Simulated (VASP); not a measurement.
A run of VASP 6.6.1 is set up as follows.

The input INCAR:

```
PREC = Accurate
ENCUT = 520
EDIFF = 1E-6
ISMEAR = 0
SIGMA = 0.15
LREAL = False
LASPH = True
NELM = 100
ALGO = Fast
ISIF = 2
LWAVE = False
LCHARG = True
GGA = PE
LELF = True
LVHAR = True
NBANDS = 20
```

The input KPOINTS:

```
Automatic mesh
0
Gamma
  24 24 14
```

POSCAR

```
Mn
1.0
    2.2756660860      0.0000000000      0.0000000000
   -1.1378330430      1.9707846411      0.0000000000
    0.0000000000      0.0000000000      4.7957555718
Mn
2
Direct
    0.6666666667      0.3333333333      0.7500000000
    0.3333333333      0.6666666667      0.2500000000
```

Potentials or basis: VASP PAW PBE potentials, release 64 (Mn_pv).

Launch:

```console
$ cat potpaw_PBE.64/Mn_pv/POTCAR > POTCAR
$ mpirun -np 1 vasp_std > vasp.out
```

Estimate the band gap on the k mesh.

none (metal or under the smearing width).

What does it give for the pressure?

18.6 GPa.

Stress tensor (GPa, compression positive):
```
 46.75   0.00   0.00
  0.00  46.75   0.00
  0.00   0.00 -37.65
```

Caveat: so large a pressure means that the cell lies far from this level's equilibrium, or that cutoff or potentials fall short; the run has no spin polarisation. Spin polarisation is off, so any magnetic state and its effect on volume and gap are missing.

The PBE single point behind this (2 atoms in its input) took 4.3 min on one MPI rank of AMD EPYC 7R43 (Zen 3). The host was shared with other jobs, which can slow a run.
